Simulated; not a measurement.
TlBi2:

```
Bi Tl
1.0
     5.70866    0.00000    0.00000
    -2.85433    4.94385    0.00000
     0.00000    0.00000    3.39376
Bi Tl
2 1
Direct
  0.33333 0.66667 0.50000
  0.66667 0.33333 0.50000
  0.00000 0.00000 0.00000
```

The cell is a database's computed one.

Base run:

| Property | Result |
| --- | --- |
| Program | unnamed code |
| Functional | revPBE |
| Potentials or basis | built-in PAW |
| Cutoff | 420 eV (not typed: the program's choice for these potentials) |
| k mesh | 6 × 6 × 8 |
| Occupations | fermi-dirac, width 0.05 eV |
| Spin | no spin polarisation |

Its results: band gap on the k mesh none (metal or under the smearing width); pressure 1.9 GPa.

Problem. The run is repeated on the same cell with these changes: functional from revPBE to RPBE. What comes out?

Solution. Band gap on the k mesh none (metal or under the smearing width); pressure 2.3 GPa.

Caveats: spin-orbit coupling is left out, which moves the levels of the heavy elements; the PAW data sets come from PBE, with cores solved anew for the run's functional, which leaves a small shift of forces and pressure.

Wall times with 3 atoms in the input: RPBE band structure, 15 s; revPBE band structure, 20 s. They ran on one thread of Intel Xeon at 2.3 GHz. The times give a sense of scale, and aren't a controlled comparison. The hosts were shared with other jobs. The program was a development build.
